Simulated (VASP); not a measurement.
Crystal: YbPd.

```xyz
2
Lattice="3.4470 0.0000 0.0000 0.0000 3.4470 0.0000 0.0000 0.0000 3.4470" Properties=species:S:1:pos:R:3 pbc="T T T"
Yb    1.7235    1.7235    1.7235
Pd    0.0000    0.0000    0.0000
```

* Program: VASP 6.6.1
* Task: relaxation of cell and atoms
* Functional: r2SCAN
* Potentials or basis: VASP PAW PBE potentials, release 64 (Yb, Pd)
* Cutoff: 600 eV
* k mesh: 6 × 6 × 6
* Occupations: methfessel-paxton, width 0.1 eV
* Spin: collinear spin, ferromagnetic start
* Starting moments: [1.0, 0.0] μB

At the start: pressure 1.7 GPa; volume 20.48 Å³/atom.

Question: Where does the relaxation end?

Answer: Over 3 steps the energy falls by 2.1 meV/atom and the volume is 20.89 Å³/atom (+2.0 %); space group Pm-3m (No. 221, to 0.05 Å); moment 0.24 μB per cell.

The path:
| step | energy change (eV) | largest force (eV/Å) | pressure (GPa) | volume (Å³) |
| --- | --- | --- | --- | --- |
| 1 | 0.0000 | 0.0000 | 1.65 | 40.96 |
| 2 | -0.0030 | 0.0000 | -0.89 | 42.22 |
| 3 | -0.0042 | 0.0000 | -0.14 | 41.78 |

Final structure:
```
Yb Pd
1.0
     3.46984    0.00000    0.00000
     0.00000    3.46984    0.00000
     0.00000    0.00000    3.46984
Yb Pd
1 1
Direct
  0.50000 0.50000 0.50000
  0.00000 0.00000 0.00000
```

Caveat: the PAW data sets were made with another functional, which shifts forces and pressure a little; without U or exact exchange the f levels are misplaced, which can close gaps and shift moments and volumes.

Time and hardware: the r2SCAN cell relaxation behind this (2 atoms in its input) took 24 min on one MPI rank of Intel Xeon Platinum 8375C (Ice Lake). The command was `mpirun -np 1 vasp_std > vasp.out`. The host was shared with other jobs, which can slow a run.
